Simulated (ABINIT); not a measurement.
The system is FeSb.

```xyz
4
Lattice="4.0600 0.0000 0.0000 -2.0300 3.5161 0.0000 0.0000 0.0000 5.1300" Properties=species:S:1:pos:R:3 pbc="T T T"
Sb    2.0300    1.1720    3.8475
Sb    0.0000    2.3440    1.2825
Fe    0.0000    0.0000    2.5650
Fe    0.0000    0.0000    0.0000
```

Base run:

| Quantity | Value |
| --- | --- |
| Program | ABINIT 10.8.3 (patched build) |
| Functional | PBEsol |
| Potentials or basis | PseudoDojo NC SR PBEsol v0.4.1 standard |
| Cutoff | 1116 eV |
| k mesh | 6 × 6 × 4 |
| Occupations | fermi-dirac, width 0.05 eV |
| Spin | collinear spin, ferromagnetic start |
| Starting moments | [0.0, 0.0, 3.0, 3.0] μB |

Its results: pressure -9.1 GPa; net moment 3.18 μB per cell; site moments Sb -0.05; Fe +1.69 μB.

Problem. The run is repeated on the same cell with these changes: k mesh from 6 × 6 × 4 to 8 × 8 × 6, shifted. What comes out?

Solution. Pressure -8.6 GPa; net moment 3.32 μB per cell; site moments Sb -0.04; Fe +1.75 μB.

Caveats: only a ferromagnetic start was run, and an antiferromagnetic order may lie lower in energy.

Run times: of two timed runs behind this (inputs of 4 atoms), the shorter took 2.9 min of wall time and the longer 7.8 min, on 4 MPI ranks of Arm Neoverse V2. Of these: PBEsol single point, 2.9 min. The hosts were shared with other jobs, which can slow a run.
